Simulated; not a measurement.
TiC: the effect of functional

TiC:

```xyz
2
Lattice="0.0000 2.1657 2.1657 2.1657 0.0000 2.1657 2.1657 2.1657 0.0000" Properties=species:S:1:pos:R:3 pbc="T T T"
Ti    0.0000    0.0000    0.0000
C     2.1657    2.1657    2.1657
```

The cell is a database's computed one.

Alike in all runs:

| Quantity | Value |
| --- | --- |
| Program | unnamed code |
| Task | band structure |
| Potentials or basis | all-electron LAPW, scalar-relativistic |
| Basis error allowed | 0.001 eV/atom |
| k mesh | 11 × 11 × 11 |
| Occupations | fermi-dirac, width 0.05 eV |
| Spin | no spin polarisation |

```csv
functional,cutoff,pressure (GPa)
PBEsol,312 eV (chosen from the basis error),?
LDA,312 eV (chosen from the basis error),-12.5
r2SCAN,313 eV (chosen from the basis error),-0.7
PBE,313 eV (chosen from the basis error),0.3
```

Q: What does the run with functional PBEsol give?

A: Pressure -6.7 GPa.

Run times: 4 timed runs behind this (inputs of 2 atoms) took 8.5 to 14 s of wall time each, on one thread of Arm Neoverse V1 or Arm Neoverse V2. The hosts were shared, and the program was a development build.
